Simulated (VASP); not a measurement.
# Ge: surface energy

Ge, slab, 12 atoms in the cell. RPBE; PAW potentials Ge_d (PBE set).

Crystal: Ge, Fd-3m; Vacuum (Å): 12; k-point spacing in the plane (1/Å): 0.35; Face: (1 0 0); Atomic planes: 12; Free planes on each face: all; Starting cell: bulk cell relaxed first with the same functional.

## Input

INCAR.step1:
```
SYSTEM = Ge
PREC = Accurate
ENCUT = 460
EDIFF = 1E-7
ISMEAR = 0
SIGMA = 0.05
LREAL = .FALSE.
LASPH = .TRUE.
ALGO = Normal
NELM = 120
LWAVE = .FALSE.
LCHARG = .FALSE.
GGA = RP
KPAR = 4
```

INCAR.step3, as INCAR.step1 but for:
```
+ LVHAR = .TRUE.
+ LVACPOTAV = .TRUE.
+ LDIPOL = .TRUE.
+ IDIPOL = 3
+ DIPOL = 0.5 0.5 0.5
+ IBRION = 2
+ NSW = 80
+ EDIFFG = -0.005
+ ISIF = 2
```

KPOINTS.step1:
```
Automatic mesh
0
Gamma
  5 5 19
  0 0 0
```

KPOINTS.step2:
```
Automatic mesh
0
Gamma
  5 5 1
  0 0 0
```

POSCAR.step1:
```
Ge
1.0
    4.1048520643      0.0000000000      0.0000000000
    0.0000000000      4.1048520643      0.0000000000
    2.0524260322      2.0524260322      2.9025687305
Ge
2
Direct
    0.2500000000      0.7500000000      0.5000000000
    0.0000000000      0.0000000000      0.0000000000
```

POSCAR.step2:
```
Ge
1.0
    4.1048520643      0.0000000000      0.0000000000
    0.0000000000      4.1048520643      0.0000000000
    0.0000000000      0.0000000000     27.9641280201
Ge
12
Direct
    0.3750000000      0.8750000000      0.2145605969
    0.3750000000      0.3750000000      0.2664586703
    0.8750000000      0.3750000000      0.3183567435
    0.8750000000      0.8750000000      0.3702548168
    0.3750000000      0.8750000000      0.4221528901
    0.3750000000      0.3750000000      0.4740509633
    0.8750000000      0.3750000000      0.5259490367
    0.8750000000      0.8750000000      0.5778471099
    0.3750000001      0.8750000001      0.6297451832
    0.3750000001      0.3750000001      0.6816432565
    0.8750000001      0.3750000001      0.7335413297
    0.8750000001      0.8750000001      0.7854394031
```

Commands (each step's output is kept before the next begins):
```
cat potpaw_PBE.64/Ge_d/POTCAR > POTCAR
cp INCAR.step1 INCAR
cp KPOINTS.step1 KPOINTS
cp POSCAR.step1 POSCAR
mpirun -np 4 vasp_std > vasp.out
rm WAVECAR CHG
cp KPOINTS.step2 KPOINTS
cp POSCAR.step2 POSCAR
mpirun -np 4 vasp_std > vasp.out
rm WAVECAR CHG
cp INCAR.step3 INCAR
mpirun -np 4 vasp_std > vasp.out
```

## Result

- Surface energy (J/m²): 1.28
- Surface energy, atoms not relaxed (J/m²): 1.28
- Work function, upper and lower face (eV): 4.92, 4.92

Work function: 4.92 eV on both faces.

Spacings from the top against the bulk: +2.8 %, -0.4 %, +1.1 %.

Limits: the face keeps the bulk's surface cell, so it can't reconstruct.

VASP 6.6.1 took 1951 s on 4 cores (Intel Xeon Platinum 8375C @ 2.90GHz (Ice Lake)), a shared host.
